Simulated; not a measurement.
# InRh (Pm-3m): notebook, part 2 of 2

Earlier steps stand in the parts before.

**3. Relaxation of cell and atoms, PBE, target pressure 20 GPa, at which the enthalpy is minimised**

input.yaml

```yaml
crystal:
  lattice:
    - [3.196, 0.0, 0.0]
    - [0.0, 3.196, 0.0]
    - [0.0, 0.0, 3.196]
  atoms:
    - { symbol: In, position: [0.5, 0.5, 0.5] }
    - { symbol: Rh, position: [0.0, 0.0, 0.0] }
hamiltonian:
  xc: pbe
  pseudopotentials: { kind: paw }
kpoints:
  mp_grid: { grid: [8, 8, 8] }
scf:
  occupations: { method: fermi_dirac, width: 0.05 }
output:
  forces: true
  stress: true
  eigenvalues: true
  write_density: true
  write_potential: true
  elf: true
  volumetric_format: npy
relax:
  f_tol: 0.01
  max_steps: 40
  cell: { stress_tol: 0.05, p_target: 20.0 }
```

Potentials or basis: built-in PAW.

The run is started by

```sh
> dft run input.yaml --threads 2 --pin off --max-ram 5632MiB --backend cpu --events-out ev --progress --plain --runs-dir out
```

Run time: 4 s. Hardware: 2 threads of Arm Neoverse V2, shared host; peak memory 0.31 GiB.

Results (log left out):

```
Free energy                                            : -12001.3521 eV
Relaxed volume                                         : 15.31 Å³/atom
Relaxed cell                                           : a = 3.129 Å, b = 3.129 Å, c = 3.129 Å, α = 90.00°, β = 90.00°, γ = 90.00°
Space group after relaxing (to 0.05 Å)                 : Pm-3m (No. 221)
Energy change on relaxing (the enthalpy is what falls) : +80.5 meV/atom
Ionic steps                                            : 4
Pressure after relaxing                                : 20.0 GPa
Band gap on the k mesh                                 : none (metal or under the smearing width)
```

The path:
```csv
step,energy change (eV),largest force (eV/Å),volume (Å³)
1,0.0000,0.0000,32.65
2,0.1261,0.0000,30.91
3,0.1595,0.0000,30.62
4,0.1610,0.0000,30.62
```

Final structure:
```cif
data_structure
_symmetry_space_group_name_H-M 'P 1'
_symmetry_Int_Tables_number 1
_cell_length_a 3.1285
_cell_length_b 3.1285
_cell_length_c 3.1285
_cell_angle_alpha 90.000
_cell_angle_beta 90.000
_cell_angle_gamma 90.000
_cell_volume 30.62
loop_
_atom_site_label
_atom_site_type_symbol
_atom_site_fract_x
_atom_site_fract_y
_atom_site_fract_z
_atom_site_occupancy
In1 In 0.50000 0.50000 0.50000 1
Rh1 Rh 0.00000 0.00000 0.00000 1
```

Levels at points of the mesh, in eV from the Fermi level:
```
              k point  band 12  band 13  band 14  band 15  band 16  band 17  band 18  band 19
   (0.00, 0.00, 0.00)    -3.74    -1.37    -1.37    -1.37     4.71     4.71     4.71    11.95
  (0.00, 0.00, -0.50)    -3.81    -2.93    -2.93    -1.52     0.03    10.32    11.43    11.43
 (0.00, -0.50, -0.50)    -2.59    -2.59    -1.97    -1.97    -0.59     3.32     3.94    10.46
(-0.50, -0.50, -0.50)    -5.26    -0.53    -0.53     0.57     4.42     4.42     4.42     6.00
```

Caveat: the plane-wave basis is chosen anew once the cell has moved, so the energies of steps on either side of that aren't comparable.

**4. Relaxation of cell and atoms, PBE, target pressure 30 GPa, at which the enthalpy is minimised**

Edit input.yaml of step 3 so:

```diff
@@ -19,6 +19,2 @@
   eigenvalues: true
-  write_density: true
-  write_potential: true
-  elf: true
-  volumetric_format: npy
 relax:
@@ -26,2 +22,2 @@
   max_steps: 40
-  cell: { stress_tol: 0.05, p_target: 20.0 }
+  cell: { stress_tol: 0.05, p_target: 30.0 }
```

Potentials or basis: built-in PAW.

The run is started by

```sh
> dft run input.yaml --threads 2 --pin off --max-ram 5632MiB --backend cpu --events-out ev --progress --plain --runs-dir out
```

Output:

```text
Warning: RAYON_NUM_THREADS=2 ignored (pool sized by the plan → 2); use --threads N
Engine: dft, aarch64-unknown-linux-gnu
Pseudopotentials: kind: paw
Pseudopotential: In, paw, valence charge 13, recommended cutoff 420 eV (normal), In.paw
Pseudopotential: Rh, paw, valence charge 17, recommended cutoff 420 eV (normal), Rh.paw
Functional definition: PBE
  parameter kappa = 0.804
  parameter beta = 0.06672455060314922
  exchange = pbe_x(kappa = kappa, mu = beta*pi^2/3)
  correlation = pbe_c(beta = beta)
Crystal: 2 atoms, lattice volume = 32.645 Å³
Basis set: ecut = 420 eV, 619 PW (Γ), exchange–correlation on 48×48×48 points (8 copies of the dense FFT grid, shifted against one another)
Bands: 19, of which v1, the nominal top of the filled ones, is band 15 counted from 1 (14 counted from 0)
Symmetry: 48 space group operations
Space group: Pm-3m (ITA 221), of the structure as read, at distance tolerance 3.2e-5 Å
k-points: 35 of 512
Non-local potential: In, projectors of the file, l = 0: 2, l = 1: 2, l = 2: 2, l = 3: 2
Non-local potential: Rh, projectors of the file, l = 0: 3, l = 1: 2, l = 2: 2, l = 3: 1
PAW form: soft (Blöchl's): semilocal exchange-correlation on the pseudo side does not see the compensation charge
PAW one-centre angular grid: In, 590 points (default); XC on 64 Gauss nodes
PAW one-centre angular grid: Rh, 590 points (default); XC on 64 Gauss nodes
Initial density: superposition of atomic densities (neutral atoms: chi_scale 0, normalization atom), corrected by the library's trained network
[... 90 lines left out ...]
  E_kinetic    = 829.189199
  E_local      = -2430.797348  (includes V_loc(G=0)·N_el)
  E_nonlocal   = 725.872781
  E_hartree    = 915.339113
  E_xc         = -441.013634
  E_vxc        = -383.217062  (∫ρ·V_xc dr)
  E_paw        = -7745.631730  (= ΣΔE_a)
  E_vpaw       = -580.283572  (= ΣTr[D̂ρ^β])
  E_aug_tail   = 0.000900  (compensation charges beyond the density's cutoff)
  E_ewald      = -3854.127095
  E_smearing   = -0.009542  (= −TS)
  E_closure    = 0.000000  (closes the sum)
  Σ components = -12001.177357   (vs F -12001.177357, Δ=0.00e0)
--- Forces (eV/Å), atoms counted from 1 ---
  atom   1  In    -0.00000000     0.00000000     0.00000000
  atom   2  Rh     0.00000000     0.00000000     0.00000000
  max |Σ_I F_I| component: 1.90e-29 eV/Å
--- Stress (GPa, compression-positive) ---
       30.036314       0.000000      -0.000000
        0.000000      30.036314       0.000000
       -0.000000       0.000000      30.036314
  P = ⅓ Tr σ = 30.0363 GPa (300.363 kbar)
--- Band table (eV; the first three rows and the last of 35) ---
  k-point 0: bands = ["-57.7099", "-25.6434", "-25.6434", "-25.6434", "5.2865", "5.2865", "5.9613", "5.9613", "5.9613", "9.3519", "16.7875", "16.7875", "19.2976", "19.2976", "19.2976", "25.5248", "25.5248", "25.5248", "33.2639"]
  k-point 1: bands = ["-57.7089", "-25.6587", "-25.6424", "-25.6424", "5.3043", "5.3695", "5.9392", "5.9392", "5.9705", "9.6454", "16.7726", "16.8268", "18.9696", "18.9696", "19.2717", "24.1435", "26.2112", "26.2112", "32.8803"]
  k-point 2: bands = ["-57.7066", "-25.6954", "-25.6400", "-25.6400", "5.3475", "5.5689", "5.8864", "5.8864", "5.9928", "10.5155", "16.6654", "16.7359", "18.3304", "18.3304", "19.2091", "22.0068", "27.9238", "27.9238", "32.0803"]
  k-point 34: bands = ["-57.6912", "-25.7260", "-25.7260", "-25.7260", "5.5535", "5.5535", "5.5535", "6.3143", "6.3143", "15.1902", "15.1902", "15.1902", "20.1788", "20.1788", "21.4639", "25.2529", "25.2529", "25.2529", "26.9427"]
--- Relaxed structure (5 steps of the walk, 5 accepted, 1 SCFs on fresh bases) ---
  F+E_penalty+E_count = -12001.17735685 eV   max|allowed force component| = 9.433e-30 eV/Å   (the final SCF, on the basis selected at the relaxed cell)
  cell:  # Å, volume = 29.4948 Å³
    - [3.0896905389482794, -4.754639550205988e-34, -1.342132429994855e-33]
    - [-6.038592846464145e-34, 3.0896905389482794, 0.0]
    - [-1.0853417707432236e-33, 0.0, 3.089690538948279]
  atoms:
    - { symbol: In, position: [0.5, 0.5, 0.49999999999999994] }
    - { symbol: Rh, position: [8.028329542204343e-49, -3.2013463171340657e-35, -3.013031827889918e-35] }
```

It took 4 s on 2 threads of Arm Neoverse V2, shared host; peak memory 0.31 GiB.

Results:

```
Free energy                                            : -12001.1774 eV
Relaxed volume                                         : 14.75 Å³/atom
Relaxed cell                                           : a = 3.090 Å, b = 3.090 Å, c = 3.090 Å, α = 90.00°, β = 90.00°, γ = 90.00°
Space group after relaxing (to 0.05 Å)                 : Pm-3m (No. 221)
Energy change on relaxing (the enthalpy is what falls) : +167.9 meV/atom
Ionic steps                                            : 6
Pressure after relaxing                                : 30.0 GPa
Band gap on the k mesh                                 : none (metal or under the smearing width)
```

The path:
| step | energy change (eV) | largest force (eV/Å) | volume (Å³) |
| --- | --- | --- | --- |
| 1 | 0.0000 | 0.0000 | 32.65 |
| 2 | 0.6585 | 0.0000 | 28.10 |
| 3 | 0.2879 | 0.0000 | 29.75 |
| 4 | 0.3295 | 0.0000 | 29.51 |
| 5 | 0.3332 | 0.0000 | 29.49 |
| 6 | 0.3358 | 0.0000 | 29.49 |

Final structure:
```
In Rh
1.0
     3.08969    0.00000    0.00000
     0.00000    3.08969    0.00000
     0.00000    0.00000    3.08969
In Rh
1 1
Direct
  0.50000 0.50000 0.50000
  0.00000 0.00000 0.00000
```

Levels at points of the mesh, in eV from the Fermi level:
```
              k point  band 11  band 12  band 13  band 14  band 15  band 16  band 17  band 18  band 19
   (0.00, 0.00, 0.00)    -3.95    -3.95    -1.44    -1.44    -1.44     4.79     4.79     4.79    12.53
  (0.00, 0.00, -0.50)    -6.94    -4.05    -3.10    -3.10    -1.62     0.04    10.44    11.83    11.83
 (0.00, -0.50, -0.50)    -3.46    -2.74    -2.74    -2.07    -2.07    -0.63     3.58     4.15    10.74
(-0.50, -0.50, -0.50)    -5.55    -5.55    -0.56    -0.56     0.73     4.52     4.52     4.52     6.21
```

Caveat: the plane-wave basis is chosen anew once the cell has moved, so the energies of steps on either side of that aren't comparable.

**5. The runs side by side**

| cell | target pressure (GPa) | gap on the mesh (eV) | pressure (GPa) |
| --- | --- | --- | --- |
| relaxed to 10 GPa | 10 | none | 10.0 |
| relaxed to 20 GPa | 20 | none | 20.0 |
| relaxed to 30 GPa | 30 | none | 30.0 |

Alike in all rows: task relaxation of cell and atoms; level PBE; potentials or basis built-in PAW; no spin polarisation; k mesh 8 × 8 × 8; cutoff (eV) 420; smearing fermi-dirac 0.05 eV.

Caveats: the plane-wave basis is chosen anew once the cell has moved, so the energies of steps on either side of that aren't comparable.

Total energies depend on the potentials used, so only differences within one code and one set of settings carry meaning.
